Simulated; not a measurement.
Input and command of a plane-wave DFT calculation:

```yaml
crystal:
  lattice:
    - [3.6801875022, 0.0, 0.0]
    - [-1.8400937511, 3.1871358676, 0.0]
    - [0.0, 0.0, 6.02366704]
  atoms:
    - { symbol: Ti, position: [0.0, 0.0, 0.5] }
    - { symbol: Ti, position: [0.0, 0.0, 0.0] }
    - { symbol: As, position: [0.66666667, 0.33333333, 0.75] }
    - { symbol: As, position: [0.33333333, 0.66666667, 0.25] }
basis:
  ecutwfc: 420
kpoints:
  mp_grid: { grid: [6, 6, 4] }
hamiltonian:
  xc: pbe
scf:
  occupations: { method: gaussian, width: 0.1 }
  lower_state_search: "off"
output:
  forces: true
  stress: true
  eigenvalues: true
```

```bash
dft run input.yaml --threads 1 --pin off --max-ram 2560MiB --backend cpu --events-out ev --progress --plain --runs-dir out
```

Processor: Arm Neoverse V2, 1 thread, on a host shared with other jobs.

Problem. Estimate time, memory and problem size.

Solution. About 2.2 s on 1 thread of Arm Neoverse V2, on a shared host, peak memory 0.35 GiB. It solves 33 bands at 21 k points (the mesh reduced by the symmetry that the task leaves, which can be less than the crystal's) with about 1389 plane waves, in 6 SCF iterations.
